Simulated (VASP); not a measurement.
# SiC (Moissanite 3C) (F-43m) in VASP: notebook, part 2 of 2

VASP 6.6.1.

## (4) Band structure, PBE

Contents of POSCAR:

```
SiC
1.0
    0.0000000000      2.1790000000      2.1790000000
    2.1790000000      0.0000000000      2.1790000000
    2.1790000000      2.1790000000      0.0000000000
Si C
1 1
Direct
    0.0000000000      0.0000000000      0.0000000000
    0.7500000000      0.7500000000      0.7500000000
```

Contents of INCAR.step1:

```
SYSTEM = SiC
PREC = Accurate ; ENCUT = 600
EDIFF = 1E-6 ; ISMEAR = -1
SIGMA = 0.05 ; LREAL = .FALSE.
LASPH = .TRUE. ; NELM = 60
ALGO = Fast ; ISIF = 2
LWAVE = .FALSE. ; LCHARG = .TRUE.
GGA = PE ; NBANDS = 11
```

Contents of KPOINTS.step1:

```
regular mesh
0
G
  10 10 10
  0 0 0
```

Contents of INCAR.step2:

```
SYSTEM = SiC
PREC = Accurate ; ENCUT = 600
EDIFF = 1E-6 ; ISMEAR = 0
SIGMA = 0.05 ; LREAL = .FALSE.
LASPH = .TRUE. ; NELM = 60
ALGO = Fast ; ISIF = 2
LWAVE = .FALSE. ; LCHARG = .FALSE.
GGA = PE ; NBANDS = 11
ICHARG = 11
```

Contents of KPOINTS.step2:

```
path GXWKGLUWLK,UX
10
line-mode
reciprocal
 0.0000000000  0.0000000000  0.0000000000  G
 0.5000000000  0.0000000000  0.5000000000  X

 0.5000000000  0.0000000000  0.5000000000  X
 0.5000000000  0.2500000000  0.7500000000  W

 0.5000000000  0.2500000000  0.7500000000  W
 0.3750000000  0.3750000000  0.7500000000  K

 0.3750000000  0.3750000000  0.7500000000  K
 0.0000000000  0.0000000000  0.0000000000  G

 0.0000000000  0.0000000000  0.0000000000  G
 0.5000000000  0.5000000000  0.5000000000  L

 0.5000000000  0.5000000000  0.5000000000  L
 0.6250000000  0.2500000000  0.6250000000  U

 0.6250000000  0.2500000000  0.6250000000  U
 0.5000000000  0.2500000000  0.7500000000  W

 0.5000000000  0.2500000000  0.7500000000  W
 0.5000000000  0.5000000000  0.5000000000  L

 0.5000000000  0.5000000000  0.5000000000  L
 0.3750000000  0.3750000000  0.7500000000  K

 0.6250000000  0.2500000000  0.6250000000  U
 0.5000000000  0.0000000000  0.5000000000  X
```

Potentials or basis: VASP PAW PBE potentials, release 64 (Si_GW, C_GW).

The run is started by

```bash
> cat potpaw_PBE.64/Si_GW/POTCAR potpaw_PBE.64/C_GW/POTCAR > POTCAR
> cp INCAR.step1 INCAR
> cp KPOINTS.step1 KPOINTS
> mpirun -np 1 vasp_std > vasp.out
> cp INCAR.step2 INCAR
> cp KPOINTS.step2 KPOINTS
> mpirun -np 1 vasp_std > vasp.out
```

Hardware: 1 thread of AMD EPYC, shared host.

The run converged. Its results:

| Property | Result |
| --- | --- |
| Band gap on the k mesh | 1.36 eV, indirect (least direct gap 4.54 eV) |
| Band gap along the path | 1.36 eV, indirect (least direct gap 4.55 eV) |

Levels at the corners of the path, in eV from the valence-band top:
| point | band 1 | band 2 | band 3 | band 4 | band 5 | band 6 | band 7 | band 8 |
| --- | --- | --- | --- | --- | --- | --- | --- | --- |
| Γ | -15.41 | 0.00 | 0.00 | 0.00 | 6.23 | 7.31 | 7.31 | 7.31 |
| X | -10.39 | -7.80 | -3.19 | -3.19 | 1.36 | 4.32 | 14.03 | 14.03 |
| X | -10.39 | -7.80 | -3.19 | -3.19 | 1.36 | 4.32 | 14.03 | 14.03 |
| W | -10.16 | -7.02 | -4.99 | -4.69 | 5.21 | 9.44 | 9.46 | 9.77 |
| W | -10.16 | -7.02 | -4.99 | -4.69 | 5.21 | 9.44 | 9.46 | 9.77 |
| K | -10.39 | -7.27 | -5.54 | -2.59 | 3.11 | 7.77 | 11.85 | 12.46 |
| K | -10.39 | -7.27 | -5.54 | -2.59 | 3.11 | 7.77 | 11.85 | 12.46 |
| Γ | -15.41 | 0.00 | 0.00 | 0.00 | 6.23 | 7.31 | 7.31 | 7.31 |
| Γ | -15.41 | 0.00 | 0.00 | 0.00 | 6.23 | 7.31 | 7.31 | 7.31 |
| L | -11.84 | -8.54 | -1.05 | -1.05 | 5.43 | 7.23 | 7.23 | 10.06 |
| L | -11.84 | -8.54 | -1.05 | -1.05 | 5.43 | 7.23 | 7.23 | 10.06 |
| U | -10.39 | -7.27 | -5.54 | -2.59 | 3.11 | 7.77 | 11.85 | 12.46 |
| U | -10.39 | -7.27 | -5.54 | -2.59 | 3.11 | 7.77 | 11.85 | 12.46 |
| W | -10.16 | -7.02 | -4.99 | -4.69 | 5.21 | 9.44 | 9.46 | 9.77 |
| W | -10.16 | -7.02 | -4.99 | -4.69 | 5.21 | 9.44 | 9.46 | 9.77 |
| L | -11.84 | -8.54 | -1.05 | -1.05 | 5.43 | 7.23 | 7.23 | 10.06 |
| L | -11.84 | -8.54 | -1.05 | -1.05 | 5.43 | 7.23 | 7.23 | 10.06 |
| K | -10.39 | -7.27 | -5.54 | -2.59 | 3.11 | 7.77 | 11.85 | 12.46 |
| U | -10.39 | -7.27 | -5.54 | -2.59 | 3.11 | 7.77 | 11.85 | 12.46 |
| X | -10.39 | -7.80 | -3.19 | -3.19 | 1.36 | 4.32 | 14.03 | 14.03 |

Caveat: the log is that of the step along the path at fixed density, whose energy, stress, charges and moments have no meaning.

## (5) Band structure, PBE

Contents of INCAR:

```
  PREC = Accurate
  ENCUT = 550
  EDIFF = 1E-6
  ISMEAR = -1
  SIGMA = 0.05
  LREAL = False
  LASPH = True
  NELM = 60
  ALGO = Normal
  ISIF = 2
  LWAVE = False
  LCHARG = False
  GGA = PE
  NBANDS = 11
```

Contents of KPOINTS:

```
regular mesh
0
Gamma
  10 10 10
```

POSCAR is that of step 4.

Contents of KPOINTS_OPT:

```
path GXWKGLUWLK,UX
10
line-mode
reciprocal
 0.0000000000  0.0000000000  0.0000000000  G
 0.5000000000  0.0000000000  0.5000000000  X

 0.5000000000  0.0000000000  0.5000000000  X
 0.5000000000  0.2500000000  0.7500000000  W

 0.5000000000  0.2500000000  0.7500000000  W
 0.3750000000  0.3750000000  0.7500000000  K

 0.3750000000  0.3750000000  0.7500000000  K
 0.0000000000  0.0000000000  0.0000000000  G

 0.0000000000  0.0000000000  0.0000000000  G
 0.5000000000  0.5000000000  0.5000000000  L

 0.5000000000  0.5000000000  0.5000000000  L
 0.6250000000  0.2500000000  0.6250000000  U

 0.6250000000  0.2500000000  0.6250000000  U
 0.5000000000  0.2500000000  0.7500000000  W

 0.5000000000  0.2500000000  0.7500000000  W
 0.5000000000  0.5000000000  0.5000000000  L

 0.5000000000  0.5000000000  0.5000000000  L
 0.3750000000  0.3750000000  0.7500000000  K

 0.6250000000  0.2500000000  0.6250000000  U
 0.5000000000  0.0000000000  0.5000000000  X
```

Potentials or basis: VASP PAW PBE potentials, release 64 (Si_GW, C_GW).

The run is started by

```bash
> cat potpaw_PBE.64/Si_GW/POTCAR potpaw_PBE.64/C_GW/POTCAR > POTCAR
> mpirun -np 1 vasp_std > vasp.out
```

OUTCAR:

```text
PREC = Accurate
   ENCUT = 550
   EDIFF = 1E-6
   ISMEAR = -1
   LREAL = False
   LASPH = True
   NELM = 60
   ISIF = 2
   GGA = PE

 ion  position               nearest neighbor table
   1  0.000  0.000  0.000-   2 1.89   2 1.89   2 1.89   2 1.89
   2  0.750  0.750  0.750-   1 1.89   1 1.89   1 1.89   1 1.89

  LATTYP: Found a face centered cubic cell.
 ALAT       =     4.3580000000

  Lattice vectors:

 A1 = (   0.0000000000,   2.1790000000,   2.1790000000)
 A2 = (   2.1790000000,   0.0000000000,   2.1790000000)
 A3 = (   2.1790000000,   2.1790000000,   0.0000000000)

Analysis of symmetry for initial positions (statically):
=====================================================================
 Subroutine PRICEL returns:
 Original cell was already a primitive cell.

 Routine SETGRP: Setting up the symmetry group for a
 face centered cubic supercell.

 Subroutine GETGRP returns: Found 24 space group operations
 (whereof 24 operations were pure point group operations)
 out of a pool of 48 trial point group operations.

The static configuration has the point symmetry T_d .

[... 169 lines left out ...]
      1      -7.6392      2.00000
      2       7.7675      2.00000
      3       7.7675      2.00000
      4       7.7675      2.00000
      5      13.9968      0.00000
      6      15.0719      0.00000
      7      15.0719      0.00000
      8      15.0719      0.00000
      9      22.2629      0.00000
     10      22.2629      0.00000
     11      24.2315      0.00000
[... 309 lines left out ...]
 k-point    24 :       0.4000    0.3000    0.0000
  band No.  band energies     occupation
      1      -4.4994      2.00000
      2       2.1834      2.00000
      3       4.6139      2.00000
      4       5.1408      2.00000
      5      10.6366      0.00000
      6      13.3908      0.00000
      7      19.3837      0.00000
      8      19.6930      0.00000
      9      21.5313      0.00000
     10      25.8125      0.00000
     11      29.0068      0.00000

 [... further k-points ...]

------------------------ aborting loop because EDIFF is reached ----------------------------------------

  FORCE on cell =-STRESS in cart. coord.  units (eV):
  Direction    XX          YY          ZZ          XY          YZ          ZX
  --------------------------------------------------------------------------------------
  -------------------------------------------------------------------------------------
  Total        0.4298324      0.4298324      0.4298324      0.0000000      0.0000000      0.0000000
  in kB       33.2818917     33.2818917     33.2818917      0.0000000      0.0000000      0.0000000
  external PRESSURE =      33.2818917 kB  Pullay stress =       0.0000000 kB

 VOLUME and BASIS-vectors are now :
 -----------------------------------------------------------------------------
  energy-cutoff  :      550.00
  volume of cell :       20.69
      direct lattice vectors                 reciprocal lattice vectors
     0.000000000  2.179000000  2.179000000    -0.229463056  0.229463056  0.229463056
     2.179000000  0.000000000  2.179000000     0.229463056 -0.229463056  0.229463056
     2.179000000  2.179000000  0.000000000     0.229463056  0.229463056 -0.229463056

 POSITION                                       TOTAL-FORCE (eV/Angst)
 -----------------------------------------------------------------------------------
      0.00000      0.00000      0.00000         0.000000      0.000000      0.000000
      3.26850      3.26850      3.26850        -0.000000     -0.000000     -0.000000
 -----------------------------------------------------------------------------------
    total drift:                                0.000000      0.000000     -0.000000

  FREE ENERGIE OF THE ION-ELECTRON SYSTEM (eV)
  ---------------------------------------------------
  free  energy   TOTEN  =       -15.0576202367 eV

  energy  without entropy=      -15.0576202196  energy(sigma->0) =      -15.05762023
```

OSZICAR:

```text
N       E                     dE             d eps       ncg     rms          rms(c)
DAV:   1     0.695330173482E+01    0.69533E+01   -0.50127E+03  1194   0.753E+02
DAV:   2    -0.162462919394E+02   -0.23200E+02   -0.21166E+02  1488   0.147E+02
DAV:   3    -0.169194383137E+02   -0.67315E+00   -0.67064E+00  1305   0.179E+01
[... 26 lines left out ...]
DAV:   7     0.586209400300E+03   -0.20938E-05     1376
DAV:   8     0.586209400287E+03   -0.12889E-07      867
       N       E                     dE             ncg
DAV:   1     0.159300776728E+05   -0.22423E+04      156
DAV:   2     0.158062406963E+05   -0.12384E+03      186
DAV:   3     0.158039788981E+05   -0.22618E+01      192
DAV:   4     0.158039439649E+05   -0.34933E-01      192
DAV:   5     0.158039434793E+05   -0.48565E-03      202
DAV:   6     0.158039434694E+05   -0.98861E-05      216
DAV:   7     0.158039434694E+05   -0.17339E-07      197
```

stdout:

```text
POSCAR found type information on POSCAR SiC
 POSCAR found :  2 types and       2 ions
 scaLAPACK will be used
 LDA part: xc-table for (Slater+PW92), standard interpolation
 POSCAR, INCAR and KPOINTS ok, starting setup
 FFT: planning ... GRIDC
 FFT: planning ... GRID_SOFT
 FFT: planning ... GRID
 WAVECAR not read
 entering main loop
 Start KPOINTS_OPT (optional k-point list driver)
k-point batch [1-47\100]
k-point batch [48-94\100]
k-point batch [95-100\100]
```

What came out:

| Quantity | Value |
| --- | --- |
| Free energy | -15.0576 eV |
| Pressure | 3.3 GPa |
| Band gap on the k mesh | 1.36 eV, indirect (least direct gap 4.54 eV) |
| Band gap along the path | 1.36 eV, indirect (least direct gap 4.54 eV) |

Levels at the corners of the path, in eV from the valence-band top:
| point | band 1 | band 2 | band 3 | band 4 | band 5 | band 6 | band 7 | band 8 |
| --- | --- | --- | --- | --- | --- | --- | --- | --- |
| Γ | -15.41 | 0.00 | 0.00 | 0.00 | 6.23 | 7.30 | 7.30 | 7.30 |
| X | -10.39 | -7.80 | -3.19 | -3.19 | 1.36 | 4.32 | 14.02 | 14.02 |
| X | -10.39 | -7.80 | -3.19 | -3.19 | 1.36 | 4.32 | 14.02 | 14.02 |
| W | -10.16 | -7.02 | -4.99 | -4.69 | 5.21 | 9.44 | 9.45 | 9.77 |
| W | -10.16 | -7.02 | -4.99 | -4.69 | 5.21 | 9.44 | 9.45 | 9.77 |
| K | -10.39 | -7.27 | -5.54 | -2.60 | 3.11 | 7.77 | 11.84 | 12.45 |
| K | -10.39 | -7.27 | -5.54 | -2.60 | 3.11 | 7.77 | 11.84 | 12.45 |
| Γ | -15.41 | 0.00 | 0.00 | 0.00 | 6.23 | 7.30 | 7.30 | 7.30 |
| Γ | -15.41 | 0.00 | 0.00 | 0.00 | 6.23 | 7.30 | 7.30 | 7.30 |
| L | -11.84 | -8.54 | -1.05 | -1.05 | 5.43 | 7.23 | 7.23 | 10.06 |
| L | -11.84 | -8.54 | -1.05 | -1.05 | 5.43 | 7.23 | 7.23 | 10.06 |
| U | -10.39 | -7.27 | -5.54 | -2.60 | 3.11 | 7.77 | 11.84 | 12.45 |
| U | -10.39 | -7.27 | -5.54 | -2.60 | 3.11 | 7.77 | 11.84 | 12.45 |
| W | -10.16 | -7.02 | -4.99 | -4.69 | 5.21 | 9.44 | 9.45 | 9.77 |
| W | -10.16 | -7.02 | -4.99 | -4.69 | 5.21 | 9.44 | 9.45 | 9.77 |
| L | -11.84 | -8.54 | -1.05 | -1.05 | 5.43 | 7.23 | 7.23 | 10.06 |
| L | -11.84 | -8.54 | -1.05 | -1.05 | 5.43 | 7.23 | 7.23 | 10.06 |
| K | -10.39 | -7.27 | -5.54 | -2.60 | 3.11 | 7.77 | 11.84 | 12.45 |
| U | -10.39 | -7.27 | -5.54 | -2.60 | 3.11 | 7.77 | 11.84 | 12.45 |
| X | -10.39 | -7.80 | -3.19 | -3.19 | 1.36 | 4.32 | 14.02 | 14.02 |

## (6) Band structure, HSEsol

POSCAR is that of step 5.

Contents of INCAR.step1:

```
SYSTEM = SiC
ALGO = Normal ; EDIFF = 1E-5
ENCUT = 520 ; GGA = PE
ISIF = 2 ; ISMEAR = -1
LASPH = .True. ; LCHARG = .False.
LREAL = .False. ; LWAVE = .True.
NELM = 100 ; PREC = Accurate
SIGMA = 0.05
```

Contents of INCAR.step2:

```
SYSTEM = SiC
ALGO = Normal ; EDIFF = 1E-7
ENCUT = 520 ; GGA = PS
HFSCREEN = 0.2 ; ISIF = 2
ISMEAR = -1 ; ISTART = 1
LASPH = .True. ; LCHARG = .False.
LHFCALC = .True. ; LREAL = .False.
LWAVE = .False. ; NELM = 100
PREC = Accurate ; PRECFOCK = Fast
SIGMA = 0.05
```

Contents of KPOINTS:

```
k-points
0
Gamma
  5 5 5
  0 0 0
```

Changes to KPOINTS_OPT since step 5:

```diff
@@ -1,3 +1,3 @@
 path GXWKGLUWLK,UX
-10
+8
 line-mode
```

Potentials or basis: VASP PAW PBE potentials, release 64 (Si, C).

The run is started by

```bash
> cat potpaw_PBE.64/Si/POTCAR potpaw_PBE.64/C/POTCAR > POTCAR
> cp INCAR.step1 INCAR
> mpirun -np 1 vasp_std > vasp.out
> cp INCAR.step2 INCAR
> mpirun -np 1 vasp_std > vasp.out
```

It converged, with:

- Free energy: -18.0032 eV
- Pressure: -3.7 GPa
- Band gap along the path: 2.19 eV, indirect (least direct gap 5.71 eV)

Levels at the corners of the path, in eV from the valence-band top:
| point | band 1 | band 2 | band 3 | band 4 | band 5 | band 6 | band 7 | band 8 |
| --- | --- | --- | --- | --- | --- | --- | --- | --- |
| Γ | -17.00 | 0.00 | 0.00 | 0.00 | 7.54 | 8.55 | 8.55 | 8.55 |
| X | -11.54 | -8.57 | -3.52 | -3.52 | 2.19 | 5.31 | 15.90 | 15.93 |
| X | -11.54 | -8.57 | -3.52 | -3.52 | 2.19 | 5.31 | 15.90 | 15.91 |
| W | -11.29 | -7.71 | -5.49 | -5.10 | 6.31 | 10.88 | 10.98 | 11.02 |
| W | -11.29 | -7.71 | -5.49 | -5.10 | 6.31 | 10.88 | 10.98 | 11.02 |
| K | -11.54 | -7.99 | -6.07 | -2.86 | 4.05 | 9.04 | 13.49 | 14.20 |
| K | -11.54 | -7.99 | -6.07 | -2.86 | 4.05 | 9.04 | 13.49 | 14.17 |
| Γ | -17.00 | 0.00 | 0.00 | 0.00 | 7.54 | 8.55 | 8.55 | 8.55 |
| Γ | -17.00 | 0.00 | 0.00 | 0.00 | 7.54 | 8.55 | 8.55 | 8.55 |
| L | -13.12 | -9.40 | -1.16 | -1.16 | 6.62 | 8.44 | 8.44 | 11.49 |
| L | -13.12 | -9.40 | -1.16 | -1.16 | 6.62 | 8.44 | 8.44 | 11.49 |
| U | -11.54 | -7.99 | -6.07 | -2.86 | 4.05 | 9.04 | 13.49 | 14.20 |
| U | -11.54 | -7.99 | -6.07 | -2.86 | 4.05 | 9.04 | 13.49 | 14.20 |
| W | -11.29 | -7.71 | -5.49 | -5.10 | 6.31 | 10.88 | 10.98 | 11.02 |
| W | -11.29 | -7.71 | -5.49 | -5.10 | 6.31 | 10.88 | 10.98 | 11.02 |
| L | -13.12 | -9.40 | -1.16 | -1.16 | 6.62 | 8.44 | 8.44 | 11.49 |
| L | -13.12 | -9.40 | -1.16 | -1.16 | 6.62 | 8.44 | 8.44 | 11.49 |
| K | -11.54 | -7.99 | -6.07 | -2.86 | 4.05 | 9.04 | 13.49 | 14.25 |
| U | -11.54 | -7.99 | -6.07 | -2.86 | 4.05 | 9.04 | 13.49 | 14.24 |
| X | -11.54 | -8.57 | -3.52 | -3.52 | 2.19 | 5.31 | 15.90 | 15.91 |

Caveat: the k mesh is coarse (spacing up to 0.50 Å⁻¹), so the values aren't converged, least of all with exact exchange; the PAW data sets were made with another functional, which shifts forces and pressure a little.

## (7) The runs side by side

| level | potentials or basis | k mesh | cutoff (eV) | grid for exact exchange (PRECFOCK) | mesh quality | gap on the mesh (eV) | pressure (GPa) |
| --- | --- | --- | --- | --- | --- | --- | --- |
| PBE | VASP PAW PBE potentials, release 64 (Si, C) | 10 × 10 × 10 | 500 | - | not flagged | 1.36 | 3.2 |
| PBE | VASP PAW PBE potentials, release 64 (Si, C) | 10 × 10 × 10 | 520 | - | not flagged | 1.36 | - |
| PBE | VASP PAW PBE potentials, release 64 (Si_GW, C_GW) | 10 × 10 × 10 | 600 | - | not flagged | 1.36 | - |
| PBE | VASP PAW PBE potentials, release 64 (Si_GW, C_GW) | 10 × 10 × 10 | 550 | - | not flagged | 1.36 | 3.3 |
| HSEsol | VASP PAW PBE potentials, release 64 (Si, C) | 5 × 5 × 5 | 520 | Fast | coarse | - | -3.7 |

Alike in all rows: task band structure; no spin polarisation; cell as given; smearing fermi-dirac 0.05 eV.

Caveats: some runs use coarse meshes; the PAW data sets were made with another functional, which shifts forces and pressure a little (some runs).

Absolute energies hang on the potentials; compare differences alone.

## (8) Comparison with measurements

Step 2. Against the measured gap of SiC, 2.4 eV (indirect; quoted in “Insight into the structural, elastic and electronic properties of a new orthorhombic 6O-SiC polytype”, 2020, pmc:7200658), the calculated 1.36 eV is off by -1.04 eV. The value is that of PBE, without temperature or zero-point motion. Semilocal functionals fall short of measured gaps as a rule.

Step 3. Measured gap of SiC: 2.4 eV (indirect; quoted in “Insight into the structural, elastic and electronic properties of a new orthorhombic 6O-SiC polytype”, 2020, pmc:7200658). This calculation gives 1.36 eV (-1.04 eV). The value is that of PBE, without temperature or zero-point motion. Semilocal functionals fall short of measured gaps as a rule.

Step 4. Measured gap of SiC: 2.4 eV (indirect; quoted in “Insight into the structural, elastic and electronic properties of a new orthorhombic 6O-SiC polytype”, 2020, pmc:7200658). This calculation gives 1.36 eV (-1.04 eV). The value is that of PBE, without temperature or zero-point motion. Semilocal functionals fall short of measured gaps as a rule.

Step 5. A measured gap of SiC is 2.4 eV (indirect; quoted in “Insight into the structural, elastic and electronic properties of a new orthorhombic 6O-SiC polytype”, 2020, pmc:7200658); the calculated 1.36 eV misses it by -1.04 eV. The value is that of PBE, without temperature or zero-point motion. Semilocal functionals fall short of measured gaps as a rule.
